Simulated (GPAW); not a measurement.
# GaAs (F-43m) in GPAW: further runs, part 2 of 2

GPAW 26.7.0. Earlier steps stand in the parts before.

### 5 Equation of state, BP86

The input, run.py:

```python
from ase.eos import EquationOfState
from ase.io import Trajectory, read
from ase.units import GPa
from gpaw import GPAW, PW, setup_paths

setup_paths.insert(0, '.')

atoms = read('GaAs.cif')

traj = Trajectory('eos.traj', 'w')
volumes, energies = [], []
for x in [0.94, 0.96, 0.98, 1.0, 1.02, 1.04, 1.06]:
    a = atoms.copy()
    a.set_cell(atoms.cell * x**(1 / 3), scale_atoms=True)
    calc = GPAW(mode=PW(600),
                xc='GGA_X_B88+GGA_C_P86',
                kpts={'size': (8, 8, 8), 'gamma': True},
                occupations={'name': 'fermi-dirac', 'width': 0.05},
                nbands=11,
                convergence={'density': 1e-05, 'energy': 1e-05},
                maxiter=150,
                txt=f'eos-{x:.2f}.txt')
    a.calc = calc
    energies.append(a.get_potential_energy(force_consistent=True))
    volumes.append(a.get_volume())
    p = -a.get_stress()[:3].mean() / GPa
    calc.write(f'eos-{x:.2f}.gpw')
    traj.write(a)
    print(f'{x:.2f} {volumes[-1]:10.4f} A^3 {energies[-1]:14.6f} eV {p:9.3f} GPa', flush=True)

v0, e0, B = EquationOfState(volumes, energies, eos='birchmurnaghan').fit()
print(f'V0 = {v0:.4f} A^3, E0 = {e0:.6f} eV, B0 = {B / GPa:.2f} GPa')
```

The input, GaAs.cif:

```cif
data_GaAs
_cell_length_a 3.99776961
_cell_length_b 3.99776961
_cell_length_c 3.99776961
_cell_angle_alpha 60.00000000
_cell_angle_beta 60.00000000
_cell_angle_gamma 60.00000000
_space_group_name_H-M_alt 'P1'
_space_group_name_Hall 'P 1'
_space_group_IT_number 1
loop_
_space_group_symop_operation_xyz
'x,y,z'
loop_
_atom_site_label
_atom_site_type_symbol
_atom_site_symmetry_multiplicity
_atom_site_Wyckoff_symbol
_atom_site_fract_x
_atom_site_fract_y
_atom_site_fract_z
_atom_site_occupancy
As1 As 1 a 0.7500000000 0.7500000000 0.7500000000 1
Ga1 Ga 1 a 0.0000000000 0.0000000000 0.0000000000 1
```

Potentials or basis: PAW data sets generated in the run's folder for this functional, pw.

On the command line:

```console
> gpaw-setup -f GGA_X_B88+GGA_C_P86 As Ga
> OMP_NUM_THREADS=1 python run.py
```

Log:

```text
__  _  _
 | _ |_)|_||  |
 |__||  | ||/\| - 26.7.0

Input parameters:
  mode=PW(ecut=600.0),
  convergence={'density': 1e-05, 'energy': 1e-05},
  kpts=MonkhorstPack(size=(8, 8, 8), gamma=True),
  maxiter=150,
  nbands=11,
  occupations=Occupations(name='fermi-dirac', width=0.05),
  xc=XC(name='GGA_X_B88+GGA_C_P86')

Diagonalizing LCAO Hamiltonian
Converting LCAO to pw mode

                        As

       Ga

Atoms  # Å, Bohr magnetons
|   | symbol |        x |        y |        z |    initial magnetic moments |
|---|--------|----------|----------|----------|-----------------------------|
| 0 |     As | 5.874239 | 3.391494 | 2.398148 | ( 0.0000,  0.0000,  0.0000) |
| 1 |     Ga | 0.000000 | 0.000000 | 0.000000 | ( 0.0000,  0.0000,  0.0000) |

Unit cell  # Å
| periodic |        x |        y |        z |  lengths |    angles |
|----------|----------|----------|----------|----------|-----------|
|      yes | 3.916160 | 0.000000 | 0.000000 | 3.916160 | 60.000000 |
|      yes | 1.958080 | 3.391494 | 0.000000 | 3.916160 | 60.000000 |
|      yes | 1.958080 | 1.130498 | 3.197531 | 3.916160 | 60.000000 |

Number of symmetries: 24
Symmetry operations  # r_c * U_cc + t_c -> r_c
|    | kind |            matrix            |
|----|------|------------------------------|
|  0 |  E   |  1, 0, 0,  0, 1, 0,  0, 0, 1 |
|  1 |  σ   |  1, 0, 0,  0, 0, 1,  0, 1, 0 |
|  2 |  σ   |  1, 0,-1,  0, 1,-1,  0, 0,-1 |
|  3 |  C3  |  1, 0,-1,  0, 0,-1,  0, 1,-1 |
|  4 |  C3  |  1,-1, 0,  0,-1, 1,  0,-1, 0 |
|  5 |  σ   |  1,-1, 0,  0,-1, 0,  0,-1, 1 |
|  6 |  σ   |  0, 1, 0,  1, 0, 0,  0, 0, 1 |
|  7 |  C3  |  0, 1, 0,  0, 0, 1,  1, 0, 0 |
|  8 |  C2  |  0, 1,-1,  1, 0,-1,  0, 0,-1 |
|  9 |  S4  |  0, 1,-1,  0, 0,-1,  1, 0,-1 |
| 10 |  C3  |  0, 0, 1,  1, 0, 0,  0, 1, 0 |
| 11 |  σ   |  0, 0, 1,  0, 1, 0,  1, 0, 0 |
| 12 |  S4  |  0, 0,-1,  1, 0,-1,  0, 1,-1 |
| 13 |  C3  |  0, 0,-1,  0, 1,-1,  1, 0,-1 |
| 14 |  S4  |  0,-1, 1,  1,-1, 0,  0,-1, 0 |
| 15 |  C2  |  0,-1, 1,  0,-1, 0,  1,-1, 0 |
| 16 |  C3  |  0,-1, 0,  1,-1, 0,  0,-1, 1 |
| 17 |  S4  |  0,-1, 0,  0,-1, 1,  1,-1, 0 |
| 18 |  S4  | -1, 1, 0, -1, 0, 1, -1, 0, 0 |
| 19 |  C3  | -1, 1, 0, -1, 0, 0, -1, 0, 1 |
| 20 |  C3  | -1, 0, 1, -1, 1, 0, -1, 0, 0 |
| 21 |  S4  | -1, 0, 1, -1, 0, 0, -1, 1, 0 |
| 22 |  σ   | -1, 0, 0, -1, 1, 0, -1, 0, 1 |
| 23 |  C2  | -1, 0, 0, -1, 0, 1, -1, 1, 0 |

BZ-sampling:
  Number of BZ points: 512
  Number of IBZ points: 29

  Monkhorst-Pack size: [8, 8, 8]
  Monkhorst-Pack shift: [0.0625, 0.0625, 0.0625]

K-points  # in reciprocal-cell coordinates
|     |                                coordinates |     weight |
|-----|--------------------------------------------|------------|
|   0 | (  0.00000000,   0.00000000,   0.00000000) | 0.00195312 |
|   1 | (  0.12500000,   0.12500000,   0.00000000) | 0.01171875 |
|   2 | (  0.12500000,   0.12500000,   0.12500000) | 0.01562500 |
|   3 | (  0.25000000,   0.12500000,   0.12500000) | 0.02343750 |
|   4 | (  0.25000000,   0.25000000,   0.00000000) | 0.01171875 |
|   5 | (  0.25000000,   0.25000000,   0.12500000) | 0.04687500 |
|   6 | (  0.25000000,   0.25000000,   0.25000000) | 0.01562500 |
|   7 | (  0.37500000,   0.25000000,  -0.37500000) | 0.04687500 |
|   8 | (  0.37500000,   0.25000000,   0.12500000) | 0.04687500 |
|   9 | (  0.37500000,   0.25000000,   0.25000000) | 0.04687500 |
| ... |                                            |            |
|  28 | (  0.50000000,   0.50000000,   0.50000000) | 0.00781250 |

Plane wave coefficients: 1428
Cutoff: 600.0 eV

Spin-components: 1 (collinear spins)
Bands:           11
Projectors:      10
Spin-degeneracy: 2
Datatype:        complex128

Parallelization:
  kpt:    1
  domain: 1
  band:   1

Density:
  Valence electrons: 8.0
  Components: 1
  Grid points: [24 24 24]
  Charge: 0.0  # |e|

Potential:
  Grid points: [24 24 24]

species:
  As:
    name:    Arsenic
    Z:       33.0
    valence: 5
    core:    28
    charge:  0.0  # [|e|]
    compensation charges:
      type: gauss
      rc: 0.33  # [Å]
      lmax: 2
    cutoffs:
      filter: 1.87  # [Å]
      core: 2.96  # [Å]
    projectors
    | kind |    occ | energy [eV] | rcut [Å] |
    |------|--------|-------------|----------|
    |   4s |  2.000 |     -14.630 |    1.058 |
    |   4p |  3.000 |      -5.319 |    1.058 |
    |    s |        |      12.581 |    1.058 |
    |    p |        |      21.893 |    1.058 |
    |    d |        |       0.000 |    1.058 |

    Using partial waves for As as LCAO basis

  Ga:
    name:    Gallium
    Z:       31.0
    valence: 3
    core:    28
    charge:  0.0  # [|e|]
    compensation charges:
      type: gauss
      rc: 0.37  # [Å]
      lmax: 2
    cutoffs:
      filter: 2.06  # [Å]
      core: 4.17  # [Å]
    projectors
    | kind |    occ | energy [eV] | rcut [Å] |
    |------|--------|-------------|----------|
    |   4s |  2.000 |      -9.106 |    1.164 |
    |   4p |  1.000 |      -2.718 |    1.164 |
    |    s |        |      18.106 |    1.164 |
    |    p |        |      24.494 |    1.164 |
    |    d |        |       0.000 |    1.164 |

    Using partial waves for Ga as LCAO basis

Reference energy: -114420.069304  # eV

eigensolver:
  PPCG
  Converge bands: occupied
  niter=2

density mixing:
  MSR1-Mixer
  Pratt-step length: 0.05
  Maximum mixing coefficient: 0.75
  Old densities: 10
  SVD Regularization: 0.005
  Good broyden scale: 1.0
  Trust region scale: 1.0
  Backstep threshold: 4.0
  History deletion threshold: 6.0
  Fourier metric: weight=20.0, sigma=0.015

occupation numbers:
  Fermi-Dirac:
    width: 0.0500  # eV

poisson solver:
  ecut: 4800.0  # eV

xc functional:
  name: GGA_X_B88+GGA_C_P86 with 2 nearest neighbor stencil

convergence criteria:
- Maximum integral of absolute [dens]ity change: 1e-05 electrons / valence electron
- Maximum [total energy] change in last 3 cyles: 1e-05 eV / valence electron
- Maximum integral of absolute [eigenst]ate change: 4e-08 eV^2 / valence electron
maximum number of iterations: 150

SCF iterations
|iter     | |      energy | eigst |  dens |
|---------|-|-------------|-------|-------|
|iter:   1| |   -7.967312 | -0.59 |       |
|iter:   2| |   -7.945586 | -2.98 | -0.88 |
|iter:   3| |   -7.841890 | -2.14 | -0.91 |
|iter:   4| |   -7.842319 | -3.69 | -1.52 |
|iter:   5| |   -7.842472 | -4.81 | -2.04 |
|iter:   6| |   -7.842474 | -5.99 | -2.81 |
|iter:   7| |   -7.842474c| -7.90c| -3.62 |
|iter:   8| |   -7.842474c| -8.95c| -4.05 |
|iter:   9| |   -7.842474c| -9.69c| -5.59c|

Converged in 9 steps
Energy contributions relative to reference atoms: (reference = -114420.069304)

Energy contributions:
  Kinetic:          37.758755
  Coulomb:         -33.149364
  Zero:              0.025335
  External:          0.000000
  Xc:              -12.477199
  Entropy:          -0.000000
  Spinorbit:         0.000000
  ----------------------------
  Free energy:      -7.842474
  Extrapolated:     -7.842474

dipole moment: (-15.043761, -8.685519, -6.141590)  # |e|*Ang

Fermi level: 6.016
Eigenvalues  # (at kpt = [0.000, 0.000, 0.000])
| band index |      eig [eV] | occ [0-2] |
|------------|---------------|-----------|
|          0 |        -7.681 |     2.000 |
|          1 |         5.493 |     2.000 |
|          2 |         5.493 |     2.000 |
|          3 |         5.493 |     2.000 |
|          4 |         6.486 |     0.000 |
|          5 |         9.292 |     0.000 |
|          6 |         9.292 |     0.000 |
|          7 |         9.292 |     0.000 |
|          8 |        13.393 |     0.000 |
|          9 |        15.797 |     0.000 |
|         10 |        15.797 |     0.000 |

Gap: 0.993 eV
Transition (v -> c):
  (s=0, k=0, n=3, [0.00, 0.00, 0.00]) -> (s=0, k=0, n=4, [0.00, 0.00, 0.00])
No difference between direct/indirect transitions

Stress tensor  # eV/Ang^3
|         x |         y |         z |
|-----------|-----------|-----------|
| -0.064733 |  0.000000 |  0.000000 |
|  0.000000 | -0.064733 |  0.000000 |
|  0.000000 |  0.000000 | -0.064733 |

# Writing to eos-0.94.gpw (mode='')
```

Hardware: 1 thread of AMD EPYC 9R45 (Zen 5), shared host.

What came out:

- Equilibrium volume: 24.09 Å³/atom (rough: see the caveat)
- Bulk modulus: 60 GPa (rough)

Energy against volume, from the lowest point:
```
volume (Å³/atom)  energy (meV/atom)
          21.234              81.48
          21.686              55.32
          22.138              34.93
          22.590              19.73
          23.041               9.16
          23.493               2.75
          23.945               0.00
```

Caveat: the minimum lies near or beyond the end of the volumes run.

### 6 Against experiment

Step 4. Measured gap of GaAs: 1.418 eV (direct; 300 K; “Evidence of valence band perturbations in GaAsN/GaAs(001): A combined variable-angle spectroscopic ellipsometry and modulated photoreflectance investigation”, 2008, arxiv:0805.2212). This calculation gives 0.26 eV (-1.16 eV). So large a miss can be the level of theory's own, or it may mean another phase, state or a wrong row. 3 values of this kind are on record (1.412 to 1.51 eV); this one was drawn at random among those near their median, those with a stated uncertainty first. The value is that of vdW-DF2, without temperature or zero-point motion.
